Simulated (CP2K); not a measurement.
BaTiO3:

```xyz
10
Lattice="5.6553 0.0000 0.0000 2.8277 4.8977 0.0000 2.8277 1.6326 4.6355" Properties=species:S:1:pos:R:3 pbc="T T T"
Ba   10.6806    6.3296    4.5142
Ba    6.1031    3.7755    1.6175
Ti    9.0427    4.7285    3.6268
Ti    2.8023    1.5159    1.6036
O     4.5925    3.8207    4.3690
O     4.1758    0.8943    1.6723
O     4.7273    1.9859    0.0907
O     6.5955    1.1547    2.6004
O     5.7995    4.9297    0.2453
O     7.6894    3.5164    2.5414
```

The cell isn't the ideal one: all atoms moved at random.

Base run:

- Program: CP2K 2026.2
- Functional: PBE
- Potentials or basis: POTENTIAL_UZH Ba GTH-PBE0-q10, Ti GTH-PBE0-q12, O GTH-PBE0-q6; DZVP-MOLOPT-SR-GTH basis
- Density cutoff: 8163 eV
- k mesh: 5 × 5 × 5
- Occupations: fermi-dirac, width 0.05 eV
- Spin: no spin polarisation

Its results: band gap on the k mesh 0.33 eV, indirect (least direct gap 0.40 eV); pressure 76.4 GPa; largest force 26.037 eV/Å.

Q: After a change of settings the same cell gave: band gap on the k mesh 0.34 eV, indirect (least direct gap 0.40 eV); pressure 73.2 GPa; largest force 25.431 eV/Å. Which change was it?
A. potentials or basis from POTENTIAL_UZH Ba GTH-PBE0-q10, Ti GTH-PBE0-q12, O GTH-PBE0-q6; DZVP-MOLOPT-SR-GTH basis to GTH_POTENTIALS Ba GTH-BLYP-q10, Ti GTH-BLYP-q12, O GTH-BLYP-q6; DZVP-MOLOPT-SR-GTH basis; potentials from Ba GTH-PBE0-q10 of POTENTIAL_UZH, Ti GTH-PBE0-q12 of POTENTIAL_UZH, O GTH-PBE0-q6 of POTENTIAL_UZH to Ba GTH-BLYP-q10 of GTH_POTENTIALS, Ti GTH-BLYP-q12 of GTH_POTENTIALS, O GTH-BLYP-q6 of GTH_POTENTIALS
B. potentials or basis from POTENTIAL_UZH Ba GTH-PBE0-q10, Ti GTH-PBE0-q12, O GTH-PBE0-q6; DZVP-MOLOPT-SR-GTH basis to GTH_POTENTIALS Ba GTH-PADE-q10, Ti GTH-PADE-q12, O GTH-PADE-q6; DZVP-MOLOPT-SR-GTH basis; potentials from Ba GTH-PBE0-q10 of POTENTIAL_UZH, Ti GTH-PBE0-q12 of POTENTIAL_UZH, O GTH-PBE0-q6 of POTENTIAL_UZH to Ba GTH-PADE-q10 of GTH_POTENTIALS, Ti GTH-PADE-q12 of GTH_POTENTIALS, O GTH-PADE-q6 of GTH_POTENTIALS
C. potentials or basis from POTENTIAL_UZH Ba GTH-PBE0-q10, Ti GTH-PBE0-q12, O GTH-PBE0-q6; DZVP-MOLOPT-SR-GTH basis to GTH_POTENTIALS Ba GTH-PBE-q10, Ti GTH-PBE-q12, O GTH-PBE-q6; DZVP-MOLOPT-SR-GTH basis; potentials from Ba GTH-PBE0-q10 of POTENTIAL_UZH, Ti GTH-PBE0-q12 of POTENTIAL_UZH, O GTH-PBE0-q6 of POTENTIAL_UZH to Ba GTH-PBE-q10 of GTH_POTENTIALS, Ti GTH-PBE-q12 of GTH_POTENTIALS, O GTH-PBE-q6 of GTH_POTENTIALS
D. potentials or basis from POTENTIAL_UZH Ba GTH-PBE0-q10, Ti GTH-PBE0-q12, O GTH-PBE0-q6; DZVP-MOLOPT-SR-GTH basis to POTENTIAL_UZH Ba GTH-SCAN-q10, Ti GTH-SCAN-q12, O GTH-SCAN-q6; DZVP-MOLOPT-SR-GTH basis; potentials from Ba GTH-PBE0-q10 of POTENTIAL_UZH, Ti GTH-PBE0-q12 of POTENTIAL_UZH, O GTH-PBE0-q6 of POTENTIAL_UZH to Ba GTH-SCAN-q10 of POTENTIAL_UZH, Ti GTH-SCAN-q12 of POTENTIAL_UZH, O GTH-SCAN-q6 of POTENTIAL_UZH

A: B.

Caveats: the pressure on the cell as given is tens of GPa; spin-orbit coupling is left out, which moves the levels of the heavy elements; an odd mesh through Γ misses points on the zone boundary, where band edges often lie; the basis of atomic orbitals isn't converged, which shifts pressures, moduli and gaps; forces of over 1 eV/Å show positions far from the minimum, so gaps and moduli don't describe the material at rest (some runs); the potentials were made for another functional, which shifts forces and pressure (some runs).

Timing: 5 timed runs behind this (PBE single point; inputs of 10 atoms) took 1.7 to 1.8 min of wall time each (median 1.8 min), on 2 MPI ranks of Arm Neoverse V2. Launch command: `OMP_NUM_THREADS=1 mpirun -n 2 cp2k.psmp -i batio3_scf.inp -o batio3_scf.out`. The hosts were shared, so the times are rough.
